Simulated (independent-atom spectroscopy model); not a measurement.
## KLuW₂O₈: calculated X-ray and electron spectroscopy data

Density 7.266 g/cm³ (from a DFT-relaxed cell); formula mass 710 g/mol; mass fractions K 5.5 %, Lu 24.6 %, W 51.8 %, O 18.0 %.

**X-ray optical constants.** Computed refractive index n = 1 − δ + iβ (Henke tables, independent atoms, no near-edge structure). The attenuation length counts photoabsorption alone, and no critical angle is given where β exceeds 0.3 δ.

```tsv
hν (eV)	δ	β	attenuation length (μm)	critical angle (°)
71.8	7.727e-02	4.683e-02	0.0293	–
183.3	1.259e-02	7.589e-03	0.0709	–
613	2.036e-03	1.209e-03	0.133	–
1740	2.687e-04	8.797e-05	0.645	–
3390	1.046e-04	2.348e-05	1.24	0.829
8047.8	1.877e-05	1.177e-06	10.4	0.351
17479.3	4.182e-06	2.786e-07	20.3	0.166
22162.9	2.609e-06	1.165e-07	38.2	0.131
```

The total electron density is 1.86 per Å³.

**Photon attenuation.** Mixture-rule values, computed from tabulated elemental coefficients (Elam et al. 2002): photoabsorption, coherent and incoherent scattering.

```
hν (keV)  μ/ρ (cm²/g)  half-value layer (mm)  photo (%)  coherent (%)  incoherent (%)
    2.95         1517               0.000629       99.5           0.5             0.0
    3.64        972.2               0.000981       99.3           0.7             0.0
      15        104.4                0.00914       97.8           2.1             0.1
      20        49.31                 0.0193       96.6           3.2             0.2
      30        17.02                 0.0560       94.0           5.4             0.6
      50        4.471                  0.213       87.9           9.6             2.5
   59.54        2.857                  0.334       84.6          11.4             4.0
    64.4        4.745                  0.201       91.5           6.1             2.4
     200       0.6118                   1.56       77.3           6.6            16.2
     511       0.1209                   7.89       34.4           5.7            59.9
```

**Electron mean free paths.** Computed with TPP-2M (inelastic) and free-atom Dirac partial waves (elastic, transport); the effective attenuation length for overlayers is L = λ(1 − 0.738 ω) with albedo ω = λ/(λ + λ_tr). The TPP-2M gap parameter is set to 0, which shortens the paths if the solid is an insulator. Both formulas are extrapolated above 2 keV.

TPP-2M valence count per formula unit: 70; free-electron plasmon energy 24.4 eV.

```
energy (eV)  inelastic λ (nm)  elastic (nm)  transport (nm)  albedo  attenuation length (nm)
        300             0.766         0.528            2.26   0.253                    0.623
       1000              1.75          1.09            5.95   0.227                     1.46
       1400              2.26          1.33            8.58   0.209                     1.91
       1500              2.39          1.39            9.24   0.205                     2.02
       1530              2.42          1.40            9.46   0.204                     2.06
       2000              2.99          1.66            13.0   0.187                     2.58
       3000              4.14          2.14            21.8   0.160                     3.65
      10000              11.2          4.70             118   0.087                     10.5
```

**Photoelectron survey.** Peak areas are calculated for a homogeneous solid (computed cross sections, dipole angular factors, TPP-2M paths, tabulated binding energies of the elements, no chemical shifts). The TPP-2M gap parameter is set to 0, which shortens the paths if the solid is an insulator. Listed are full shells bound by more than 14 eV, with kinetic energy above 150 eV and area above 1 % of the strongest (a doublet is listed only if both partners pass the cuts on binding and kinetic energy, and then whole if its stronger partner passes 1 %); Auger lines and the 2s levels of N, O and F are left out, and shallow levels are bands in real solids.

Conditions: photon energy 1486.7 eV, 54.7° between source and analyser.

Peaks as binding energy (eV) (assignment, relative intensity): 18.3 (K 3p, 2.1), 26.7 (Lu 5p3/2, 3.8), 31.4 (W 4f7/2, 63.4), 33.6 (Lu 5p1/2, 1.8), 33.6 (W 4f5/2, 49.9), 34.8 (K 3s, 1.7), 36.8 (W 5p3/2, 9.5), 45.3 (W 5p1/2, 4.2), 57.3 (Lu 5s, 1.9), 75.6 (W 5s, 4.4), 196.3 (Lu 4d5/2, 45.1), 206.1 (Lu 4d3/2, 31.2), 243.5 (W 4d5/2, 100.0), 255.9 (W 4d3/2, 68.6), 294.6 (K 2p3/2, 13.1), 297.3 (K 2p1/2, 6.7), 359.2 (Lu 4p3/2, 23.1), 378.6 (K 2s, 11.0), 412.4 (Lu 4p1/2, 9.5), 423.6 (W 4p3/2, 48.0), 490.4 (W 4p1/2, 18.5), 506.8 (Lu 4s, 7.6), 532.0 (O 1s, 99.0), 594.1 (W 4s, 14.9).
